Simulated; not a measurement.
## Zr2Zn: enthalpy under pressure, worked through

These are results of DFT PBE, scalar-relativistic, plane waves, PAW, not measurements. Run with 420 eV cutoff, 18×18×18 k-mesh, Gaussian smearing of 0.10 eV, no spin polarisation.

The relaxed crystal:

```
CELL_PARAMETERS angstrom
-1.64673 1.64673 5.67423
1.64673 -1.64673 5.67423
1.64673 1.64673 -5.67423
ATOMIC_POSITIONS crystal
Zr 0.65669 0.65669 0.00000
Zr 0.34331 0.34331 0.00000
Zn 0.00000 0.00000 0.00000
```

Cell and atoms were relaxed at each target pressure within the start's symmetry (I4/mmm), at zero temperature; other phases can be more stable under pressure. H = E + PV with P the target; E is the free energy at the smearing used, whose derivative the pressure is, per atom and counted from zero pressure.

```json
{"P (GPa)": "0", "V (Å³/atom)": "20.516", "E − E0 (meV)": "0.0", "H − H0 (meV)": "0.0"}
{"P (GPa)": "3", "V (Å³/atom)": "19.931", "E − E0 (meV)": "5.4", "H − H0 (meV)": "378.6"}
{"P (GPa)": "8", "V (Å³/atom)": "19.106", "E − E0 (meV)": "33.3", "H − H0 (meV)": "987.3"}
{"P (GPa)": "15", "V (Å³/atom)": "18.171", "E − E0 (meV)": "99.7", "H − H0 (meV)": "1800.9"}
```

Problem. Thermodynamics gives dH/dP = V along a relaxed path. Integrate V over P by the trapezoid rule and compare with the computed enthalpies.

Solution. With 1 eV/Å³ = 160.22 GPa, each step adds the mean volume times ΔP / 160.22:
```json
{"P (GPa)": "3", "∫V dP (meV)": "378.7", "H − H0 (meV)": "378.6", "difference (meV)": "0.1"}
{"P (GPa)": "8", "∫V dP (meV)": "987.8", "H − H0 (meV)": "987.3", "difference (meV)": "0.5"}
{"P (GPa)": "15", "∫V dP (meV)": "1802.1", "H − H0 (meV)": "1800.9", "difference (meV)": "1.2"}
```

V(P) curves upward, so the trapezoid rule runs high; integrating a smooth curve through the same points puts that excess at about 1.3 meV at 15 GPa, against the 1.2 meV found.

Problem. At 15 GPa, how much of the enthalpy change is stored energy and how much is the PV term?

Solution. E rises by 100 meV/atom and PV is 15 × 18.171 / 160.22 = 1701 meV/atom, so PV makes 94 % of ΔH. So between rival structures at high pressure a small difference in volume can outweigh the difference in energy: 1 % of this volume is worth 17.0 meV/atom at this pressure.

Problem. What bulk modulus do the lowest pressures give?

Solution. From the pressures that the runs reached, -3.04 GPa (21.207 Å³) and 3.01 GPa (19.931 Å³), B = −ΔP/Δln V = 6.05 / 0.0621 = 98 GPa, a mean over that range.

Cost: 5 of the runs behind this (inputs of 3 atoms) took 43 s to 3.3 min of wall time each (median 1.9 min), on 1 to 4 threads of Intel Xeon at 2.3 GHz (where recorded). For example: PBE cell relaxation, 43 s on 4 threads. Some hosts were shared, so the times are rough. The program was a development build.
